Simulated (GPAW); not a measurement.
# ScBi (Fm-3m) in GPAW: equation of state

How stiff is ScBi in PBE, and what volume does it want? The cell is scaled to several volumes.

Everything below comes from runs of GPAW 26.7.0. Logs are shortened: lines on timing, memory, paths and dates and some standing lists are left out, and cuts for length are marked. The log counts tension as positive stress, the text compression.

## Step 1: The crystal as given

It takes space group Fm-3m (No. 225, cubic). The conventional cell has a = 6.024 Å, b = 6.024 Å, c = 6.024 Å, α = 90.00°, β = 90.00°, γ = 90.00°. Bi (site symmetry m-3m) is surrounded by 6 Sc at 3.01 Å. Sc (site symmetry m-3m) has 6 Bi at 3.01 Å as nearest neighbours.

The cell comes from a database or a generator and needn't be the stable form of this composition.

## Step 2: Equation of state, PBE

run.py

```python
from ase import Atoms
from ase.eos import EquationOfState
from ase.io import Trajectory
from ase.units import GPa
from gpaw import GPAW, PW

atoms = Atoms(['Bi', 'Sc'],
              cell=[[0.0, 3.0120973178, 3.0120973178],
                    [3.0120973178, 0.0, 3.0120973178],
                    [3.0120973178, 3.0120973178, 0.0]],
              scaled_positions=[[0.0, 0.0, 0.0],
                                [0.5, 0.5, 0.5]],
              pbc=True)

traj = Trajectory('eos.traj', 'w')
volumes, energies = [], []
for x in [0.94, 0.96, 0.98, 1.0, 1.02, 1.04, 1.06]:
    a = atoms.copy()
    a.set_cell(atoms.cell * x**(1 / 3), scale_atoms=True)
    calc = GPAW(mode=PW(600),
                xc='PBE',
                kpts={'size': (8, 8, 8), 'gamma': True},
                occupations={'name': 'fermi-dirac', 'width': 0.05},
                nbands=24,
                convergence={'density': 1e-05, 'energy': 1e-05},
                maxiter=150,
                txt=f'eos-{x:.2f}.txt')
    a.calc = calc
    energies.append(a.get_potential_energy(force_consistent=True))
    volumes.append(a.get_volume())
    p = -a.get_stress()[:3].mean() / GPa
    calc.write(f'eos-{x:.2f}.gpw')
    traj.write(a)
    print(f'{x:.2f} {volumes[-1]:10.4f} A^3 {energies[-1]:14.6f} eV {p:9.3f} GPa', flush=True)

v0, e0, B = EquationOfState(volumes, energies, eos='birchmurnaghan').fit()
print(f'V0 = {v0:.4f} A^3, E0 = {e0:.6f} eV, B0 = {B / GPa:.2f} GPa')
```

Potentials or basis: GPAW PAW data sets (gpaw-data 1.2.1), pw.

Command:

```sh
> OMP_NUM_THREADS=1 python run.py
```

Standard output:

```text
__  _  _
 | _ |_)|_||  |
 |__||  | ||/\| - 26.7.0

Input parameters:
  mode=PW(ecut=600.0),
  convergence={'density': 1e-05, 'energy': 1e-05},
  kpts=MonkhorstPack(size=(8, 8, 8), gamma=True),
  maxiter=150,
  nbands=24,
  occupations=Occupations(name='fermi-dirac', width=0.05),
  xc=XC(name='PBE')

Diagonalizing LCAO Hamiltonian
Converting LCAO to pw mode

                Sc

       Bi

Atoms  # Å, Bohr magnetons
|   | symbol |        x |        y |        z |    initial magnetic moments |
|---|--------|----------|----------|----------|-----------------------------|
| 0 |     Bi | 0.000000 | 0.000000 | 0.000000 | ( 0.0000,  0.0000,  0.0000) |
| 1 |     Sc | 2.950609 | 2.950609 | 2.950609 | ( 0.0000,  0.0000,  0.0000) |

Unit cell  # Å
| periodic |        x |        y |        z |  lengths |    angles |
|----------|----------|----------|----------|----------|-----------|
|      yes | 0.000000 | 2.950609 | 2.950609 | 4.172791 | 60.000000 |
|      yes | 2.950609 | 0.000000 | 2.950609 | 4.172791 | 60.000000 |
|      yes | 2.950609 | 2.950609 | 0.000000 | 4.172791 | 60.000000 |

Number of symmetries: 48
Symmetry operations  # r_c * U_cc + t_c -> r_c
|    | kind |            matrix            |
|----|------|------------------------------|
|  0 |  σ   |  1, 0, 0,  1, 0,-1,  1,-1, 0 |
|  1 |  C2  |  1, 0, 0,  1,-1, 0,  1, 0,-1 |
|  2 |  E   |  1, 0, 0,  0, 1, 0,  0, 0, 1 |
|  3 |  σ   |  1, 0, 0,  0, 0, 1,  0, 1, 0 |
|  4 |  C4  |  1, 0,-1,  1, 0, 0,  1,-1, 0 |
|  5 |  S6  |  1, 0,-1,  1,-1, 0,  1, 0, 0 |
|  6 |  σ   |  1, 0,-1,  0, 1,-1,  0, 0,-1 |
|  7 |  C3  |  1, 0,-1,  0, 0,-1,  0, 1,-1 |
|  8 |  S6  |  1,-1, 0,  1, 0, 0,  1, 0,-1 |
|  9 |  C4  |  1,-1, 0,  1, 0,-1,  1, 0, 0 |
| 10 |  C3  |  1,-1, 0,  0,-1, 1,  0,-1, 0 |
| 11 |  σ   |  1,-1, 0,  0,-1, 0,  0,-1, 1 |
| 12 |  σ   |  0, 1, 0,  1, 0, 0,  0, 0, 1 |
| 13 |  C4  |  0, 1, 0,  0, 1,-1, -1, 1, 0 |
| 14 |  C3  |  0, 1, 0,  0, 0, 1,  1, 0, 0 |
| 15 |  S6  |  0, 1, 0, -1, 1, 0,  0, 1,-1 |
| 16 |  C2  |  0, 1,-1,  1, 0,-1,  0, 0,-1 |
| 17 |  σ   |  0, 1,-1,  0, 1, 0, -1, 1, 0 |
| 18 |  S4  |  0, 1,-1,  0, 0,-1,  1, 0,-1 |
| 19 |  C4  |  0, 1,-1, -1, 1, 0,  0, 1, 0 |
| 20 |  C3  |  0, 0, 1,  1, 0, 0,  0, 1, 0 |
| 21 |  σ   |  0, 0, 1,  0, 1, 0,  1, 0, 0 |
| 22 |  S6  |  0, 0, 1,  0,-1, 1, -1, 0, 1 |
| 23 |  C4  |  0, 0, 1, -1, 0, 1,  0,-1, 1 |
| 24 |  S4  |  0, 0,-1,  1, 0,-1,  0, 1,-1 |
| 25 |  C3  |  0, 0,-1,  0, 1,-1,  1, 0,-1 |
| 26 |  C2  |  0, 0,-1,  0,-1, 0, -1, 0, 0 |
| 27 |  S6  |  0, 0,-1, -1, 0, 0,  0,-1, 0 |
| 28 |  S4  |  0,-1, 1,  1,-1, 0,  0,-1, 0 |
| 29 |  C4  |  0,-1, 1,  0, 0, 1, -1, 0, 1 |
| 30 |  C2  |  0,-1, 1,  0,-1, 0,  1,-1, 0 |
| 31 |  σ   |  0,-1, 1, -1, 0, 1,  0, 0, 1 |
| 32 |  C3  |  0,-1, 0,  1,-1, 0,  0,-1, 1 |
| 33 |  S6  |  0,-1, 0,  0, 0,-1, -1, 0, 0 |
| 34 |  S4  |  0,-1, 0,  0,-1, 1,  1,-1, 0 |
| 35 |  C2  |  0,-1, 0, -1, 0, 0,  0, 0,-1 |
| 36 |  C2  | -1, 1, 0,  0, 1, 0,  0, 1,-1 |
| 37 |  S6  | -1, 1, 0,  0, 1,-1,  0, 1, 0 |
| 38 |  S4  | -1, 1, 0, -1, 0, 1, -1, 0, 0 |
| 39 |  C3  | -1, 1, 0, -1, 0, 0, -1, 0, 1 |
| 40 |  S6  | -1, 0, 1,  0, 0, 1,  0,-1, 1 |
| 41 |  C2  | -1, 0, 1,  0,-1, 1,  0, 0, 1 |
| 42 |  C3  | -1, 0, 1, -1, 1, 0, -1, 0, 0 |
| 43 |  S4  | -1, 0, 1, -1, 0, 0, -1, 1, 0 |
| 44 |  C2  | -1, 0, 0,  0, 0,-1,  0,-1, 0 |
| 45 |  i   | -1, 0, 0,  0,-1, 0,  0, 0,-1 |
| 46 |  σ   | -1, 0, 0, -1, 1, 0, -1, 0, 1 |
| 47 |  C2  | -1, 0, 0, -1, 0, 1, -1, 1, 0 |

BZ-sampling:
  Number of BZ points: 512
  Number of IBZ points: 29

  Monkhorst-Pack size: [8, 8, 8]
  Monkhorst-Pack shift: [0.0625, 0.0625, 0.0625]

K-points  # in reciprocal-cell coordinates
|     |                                coordinates |     weight |
|-----|--------------------------------------------|------------|
|   0 | (  0.00000000,   0.00000000,   0.00000000) | 0.00195312 |
|   1 | (  0.12500000,   0.12500000,   0.00000000) | 0.01171875 |
|   2 | (  0.12500000,   0.12500000,   0.12500000) | 0.01562500 |
|   3 | (  0.25000000,   0.12500000,   0.12500000) | 0.02343750 |
|   4 | (  0.25000000,   0.25000000,   0.00000000) | 0.01171875 |
|   5 | (  0.25000000,   0.25000000,   0.12500000) | 0.04687500 |
|   6 | (  0.25000000,   0.25000000,   0.25000000) | 0.01562500 |
|   7 | (  0.37500000,   0.25000000,  -0.37500000) | 0.04687500 |
|   8 | (  0.37500000,   0.25000000,   0.12500000) | 0.04687500 |
|   9 | (  0.37500000,   0.25000000,   0.25000000) | 0.04687500 |
| ... |                                            |            |
|  28 | (  0.50000000,   0.50000000,   0.50000000) | 0.00781250 |

Plane wave coefficients: 1732
Cutoff: 600.0 eV

Spin-components: 1 (collinear spins)
Bands:           24
Projectors:      12
Spin-degeneracy: 2
Datatype:        complex128

Density:
  Valence electrons: 26.0
  Components: 1
  Grid points: [24 24 24]
  Charge: 0.0  # |e|

Potential:
  Grid points: [24 24 24]

species:
  Bi:
    name:    Bismuth
    Z:       83.0
    valence: 15
    core:    68
    charge:  0.0  # [|e|]
    compensation charges:
      type: gauss
      rc: 0.38  # [Å]
      lmax: 2
    cutoffs:
      filter: 2.23  # [Å]
      core: 2.33  # [Å]
    projectors
    | kind |    occ | energy [eV] | rcut [Å] |
    |------|--------|-------------|----------|
    |   6s |  2.000 |     -14.385 |    1.286 |
    |   6p |  3.000 |      -4.580 |    1.275 |
    |   5d | 10.000 |     -27.119 |    1.349 |
    |    s |        |      12.827 |    1.286 |
    |    p |        |      22.631 |    1.275 |
    |    d |        |       0.093 |    1.349 |

    Using partial waves for Bi as LCAO basis

  Sc:
    name:    Scandium
    Z:       21.0
    valence: 11
    core:    10
    charge:  0.0  # [|e|]
    compensation charges:
      type: gauss
      rc: 0.39  # [Å]
      lmax: 2
    cutoffs:
      filter: 2.14  # [Å]
      core: 1.08  # [Å]
    projectors
    | kind |    occ | energy [eV] | rcut [Å] |
    |------|--------|-------------|----------|
    |   3s |  2.000 |     -55.031 |    1.228 |
    |   4s |  2.000 |      -4.183 |    1.228 |
    |   3p |  6.000 |     -33.625 |    1.281 |
    |   4p |  0.000 |      -1.467 |    1.281 |
    |   3d |  1.000 |      -3.233 |    1.196 |
    |    d |        |      23.979 |    1.196 |

    Using partial waves for Sc as LCAO basis

Reference energy: -605637.266073  # eV

eigensolver:
  PPCG
  Converge bands: occupied
  niter=2

density mixing:
  MSR1-Mixer
  Pratt-step length: 0.05
  Maximum mixing coefficient: 0.75
  Old densities: 10
  SVD Regularization: 0.005
  Good broyden scale: 1.0
  Trust region scale: 1.0
  Backstep threshold: 4.0
  History deletion threshold: 6.0
  Fourier metric: weight=20.0, sigma=0.015

occupation numbers:
  Fermi-Dirac:
    width: 0.0500  # eV

poisson solver:
  ecut: 4800.0  # eV

xc functional:
  name: PBE with 2 nearest neighbor stencil

convergence criteria:
- Maximum integral of absolute [dens]ity change: 1e-05 electrons / valence electron
- Maximum [total energy] change in last 3 cyles: 1e-05 eV / valence electron
- Maximum integral of absolute [eigenst]ate change: 4e-08 eV^2 / valence electron
maximum number of iterations: 150

SCF iterations
|iter     | |      energy | eigst |  dens |
|---------|-|-------------|-------|-------|
|iter:   1| |  -10.726810 | +0.06 |       |
|iter:   2| |  -10.710220 | -2.00 | -1.43 |
|iter:   3| |  -10.673460 | -2.09 | -1.47 |
|iter:   4| |  -10.687864 | -2.74 | -1.92 |
|iter:   5| |  -10.692014 | -3.38 | -2.28 |
|iter:   6| |  -10.692532 | -4.26 | -2.82 |
|iter:   7| |  -10.692543 | -5.53 | -3.64 |
|iter:   8| |  -10.692545c| -6.79 | -4.51 |
|iter:   9| |  -10.692545c| -7.23 | -4.93 |
|iter:  10| |  -10.692545c| -8.32c| -5.62c|

Converged in 10 steps
Energy contributions relative to reference atoms: (reference = -605637.266073)

Energy contributions:
  Kinetic:          17.895898
  Coulomb:         -15.321878
  Zero:             -1.277145
  External:          0.000000
  Xc:              -11.986614
  Entropy:          -0.005612
  Spinorbit:         0.000000
  ----------------------------
  Free energy:     -10.695351
  Extrapolated:    -10.692545

dipole moment: (-22.912652, -22.912652, -22.912652)  # |e|*Ang

Fermi level: 7.505
Eigenvalues  # (at kpt = [0.000, 0.000, 0.000])
| band index |      eig [eV] | occ [0-2] |
|------------|---------------|-----------|
|          0 |       -42.579 |     2.000 |
|        ... |               |           |
|          2 |       -21.211 |     2.000 |
|          3 |       -21.211 |     2.000 |
|          4 |       -14.961 |     2.000 |
|          5 |       -14.961 |     2.000 |
|          6 |       -14.911 |     2.000 |
|          7 |       -14.911 |     2.000 |
|          8 |       -14.911 |     2.000 |
|          9 |        -4.347 |     2.000 |
|         10 |         8.181 |     0.000 |
|         11 |         8.181 |     0.000 |
|         12 |         8.181 |     0.000 |
|         13 |         8.612 |     0.000 |
|         14 |         8.612 |     0.000 |
|         15 |         8.824 |     0.000 |
|         16 |         8.824 |     0.000 |
|         17 |         8.824 |     0.000 |
|        ... |               |           |
|         23 |        17.824 |     0.000 |

No gap
No difference between direct/indirect transitions

Stress tensor  # eV/Ang^3
|         x |         y |         z |
|-----------|-----------|-----------|
| -0.026587 | -0.000000 | -0.000000 |
| -0.000000 | -0.026587 |  0.000000 |
| -0.000000 |  0.000000 | -0.026587 |

# Writing to eos-0.94.gpw (mode='')
```

It took 2.5 min on 1 thread of Intel Xeon Platinum 8375C at 2.90GHz (Ice Lake), shared host; peak memory 0.33 GiB.

What came out:

```
Equilibrium volume                      : 27.39 Å³/atom
Bulk modulus                            : 59 GPa
Pressure derivative of the bulk modulus : 4.2
```

Energy against volume, from the lowest point:
| volume (Å³/atom) | energy (meV/atom) |
| --- | --- |
| 25.688 | 21.46 |
| 26.235 | 9.51 |
| 26.781 | 2.51 |
| 27.328 | 0.00 |
| 27.875 | 1.51 |
| 28.421 | 6.67 |
| 28.968 | 15.10 |

Caveat: spin-orbit coupling is left out, which moves the levels of the heavy elements.
